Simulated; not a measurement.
This is a one-shot G0W0 calculation with the program on a 4-atom cell of AlGaN2 (P3m1) from a materials database; the level of theory is G0W0@r2SCAN with 163 empty bands, a screening cutoff of 140 eV and a 6×6×4 mesh. Cell and atoms come from a relaxation with r2SCAN.

input.yaml:
```yaml
crystal:
  lattice:
    - [3.1434241443, 0.0, 0.0]
    - [-1.5717120722, 2.7222851639, 0.0]
    - [0.0, 0.0, 5.0929817102]
  atoms:
    - { symbol: Al, position: [0.0, 0.0, 0.9993285622] }
    - { symbol: Ga, position: [0.6666666667, 0.3333333333, 0.4973266708] }
    - { symbol: "N", position: [0.6666666667, 0.3333333333, 0.1121797162] }
    - { symbol: "N", position: [0.0, 0.0, 0.6275650607] }
kpoints:
  mp_grid: { grid: [6, 6, 4] }
hamiltonian:
  xc: r2scan
scf:
  occupations: { method: fixed }
gw:
  n_empty_bands: 163
  ecut_chi: 140
  qp_bands: [v2, c2]
  qp_kpoints: band_edges
  screening: { model: godby_needs }
```

Run as `dft run input.yaml --threads 2 --pin off --max-ram 3686MiB --backend cpu --events-out ev --progress --plain --runs-dir out`. It took 3.2 min on 2 threads of Arm Neoverse V1, on a shared host, load about 0.3 per core; peak host memory 0.82 GiB.

**Question.** What does the program print?

**Answer.** Output, abridged:
```
Pseudopotential: Al, paw, valence charge 3, recommended cutoff 500 eV (meta_gga)
Pseudopotential: Ga, paw, valence charge 13, recommended cutoff 500 eV (meta_gga)
Pseudopotential: N, paw, valence charge 5, recommended cutoff 500 eV (meta_gga)
Functional definition: r2SCAN
Crystal: 4 atoms, lattice volume = 43.582 Å³
Basis set: ecut = 500 eV, 1099 PW (Γ)
Bands: 17, of which v1, the nominal top of the filled ones, is band 13 counted from 1 (12 counted from 0)
Symmetry: 6 space group operations
Space group: P3m1 (ITA 156)
k-points: 24 of 144 (time reversal used)
preconditioner: auto → none  [insulator: Δε(μ)=3.365 eV  ℏωp=28.7 eV]
SCF 1 converged in 8 iterations: F = -5104.838823 eV  dr2 = 2.13e-9
SCF converged after 8 iterations
Free energy (F): -5104.838823 eV
Fermi energy:    8.317764 eV
--- Band table (eV; the first three rows and the last of 24) ---
  k-point 0: bands = […, 1.6104, 7.1489, 7.1489, 8.1906, 8.3178, 8.3178, 11.7118, 14.5703, 18.8758, 19.6506]
  k-point 1: bands = […, 2.4922, 6.9132, 7.2349, 7.2349, 8.2248, 8.2248, 12.7486, 14.6777, 18.4945, 19.6013]
  k-point 2: bands = […, 4.0141, 5.1777, 7.3413, 7.3413, 8.1113, 8.1113, 13.8037, 14.6378, 18.1137, 18.8167]
  k-point 23: bands = […, 2.1587, 3.2778, 4.0394, 4.2883, 6.9579, 7.1887, 15.5622, 15.9125, 16.2931, 16.6082]
--- G₀W₀: ω_p = 28.6807 eV, 144 q-points, 163 empty bands' worth ---
    ik  band        ε_KS         Σx   Σc(E_QP)       V_xc       Z   E_QP_lin       E_QP  E_QP is
     0    12      8.3178   -23.4017     3.0314   -19.8914  0.8038     7.8378     7.8389  root
     0    13      8.3178   -23.4017     3.0314   -19.8914  0.8038     7.8378     7.8389  root
     0    14     11.7118   -10.5871    -3.7777   -15.0144  0.8317    12.3630    12.3614  root
     0    15     14.5703    -8.6433    -4.3150   -13.5278  0.8397    15.1412    15.1398  root
     1    12      8.2248   -23.4216     3.0521   -19.8792  0.8038     7.7334     7.7345  root
     1    13      8.2248   -23.4216     3.0521   -19.8792  0.8038     7.7334     7.7345  root
     1    14     12.7486   -11.0207    -3.8424   -15.5833  0.8268    13.4708    13.4688  root
     1    15     14.6777    -8.7235    -4.3258   -13.6484  0.8365    15.2784    15.2768  root
     2    12      8.1113   -23.4794     3.0714   -19.9059  0.8038     7.6080     7.6092  root
     2    13      8.1113   -23.4794     3.0714   -19.9059  0.8038     7.6080     7.6092  root
     2    14     13.8037   -10.6706    -4.2671   -15.7345  0.8260    14.6032    14.6005  root
     2    15     14.6378    -9.0943    -4.2234   -13.9636  0.8288    15.2855    15.2836  root
     3    12      7.9925   -22.6837     3.0724   -19.0918  0.8036     7.4717     7.4730  root
     3    13      8.0743   -23.0974     3.0832   -19.5062  0.8037     7.5650     7.5663  root
     3    14     13.1351   -10.9165    -3.8920   -15.5437  0.8252    13.8724    13.8703  root
     3    15     15.7014    -8.7862    -4.4696   -13.9051  0.8349    16.3526    16.3507  root
     4    12      7.7021   -22.6731     3.1264   -18.9836  0.8038     7.1374     7.1390  root
     4    13      7.8912   -22.9879     3.1038   -19.3543  0.8037     7.3601     7.3615  root
     4    14     13.6937   -10.5952    -4.0568   -15.4034  0.8244    14.4474    14.4451  root
     4    15     15.7925    -8.9257    -4.5001   -14.0960  0.8317    16.4648    16.4626  root
     6    12      7.5755   -22.4133     3.1359   -18.6990  0.8039     6.9954     6.9970  root
     6    13      7.9322   -23.0857     3.1069   -19.4520  0.8037     7.4040     7.4053  root
     6    14     13.6541   -10.5411    -4.0424   -15.3277  0.8245    14.4006    14.3983  root
     6    15     15.7458    -8.9132    -4.5104   -14.1053  0.8304    16.4297    16.4275  root
     7    12      7.1522   -21.8844     3.1673   -18.0920  0.8038     6.5251     6.5271  root
     7    13      7.6222   -22.6589     3.1785   -18.9171  0.8032     7.0573     7.0589  root
     7    14     14.4525    -8.8757    -4.2574   -13.7214  0.8340    15.0423    15.0407  root
     7    15     15.1725    -7.6670    -4.3742   -12.5970  0.8362    15.7297    15.7282  root
     8    12      7.3240   -22.3628     3.1974   -18.5653  0.8031     6.7221     6.7240  root
     8    13      7.3571   -22.4471     3.2102   -18.6418  0.8032     6.7602     6.7620  root
     8    14     13.7642    -7.6055    -4.1676   -12.2317  0.8422    14.2236    14.2227  root
     8    15     15.3629    -8.0819    -4.3315   -12.8998  0.8367    15.8504    15.8493  root
     9    12      6.6312   -21.5787     3.3867   -17.4812  0.8022     5.9176     5.9204  root
     9    13      6.9501   -22.4088     3.2469   -18.5331  0.8031     6.3191     6.3212  root
     9    14     14.0865    -7.8222    -4.1918   -12.5159  0.8388    14.5895    14.5884  root
     9    15     14.4175    -8.2370    -4.1546   -12.8571  0.8387    14.8839    14.8830  root
  […]
```
The trailing digits, and the zero of the energies, depend on the potentials and thresholds.

The rows of the band table are 0: (0, 0, 0) = Γ, 1: (0, 0, 1/4), 2: (0, 0, -1/2), 23: (1/3, 1/3, -1/2).

The points are ik 0 = (0, 0, 0) (Γ), ik 1 = (0, 0, 1/4), ik 2 = (0, 0, -1/2), ik 3 = (0, 1/6, 0), ik 4 = (0, 1/6, 1/4), ik 6 = (0, 1/6, -1/4), ik 7 = (0, 1/3, 0), ik 8 = (0, 1/3, 1/4), ik 9 = (0, 1/3, -1/2), ik 10 = (0, 1/3, -1/4), ik 11 = (0, -1/2, 0), ik 12 = (0, -1/2, 1/4); band 13 is the last filled one.

Over the mesh points the r2SCAN gap of 3.39 eV becomes a quasiparticle gap of 4.52 eV (direct at Γ), a change of +1.13 eV. Renormalisation factors Z lie between 0.80 and 0.85. G0W0 values are finite-basis, finite-mesh values.

No spin polarisation and no zero-point or thermal motion.

With a shallow d shell on the cation, G0W0 converges slowly in bands and cutoff, so these values are in doubt.
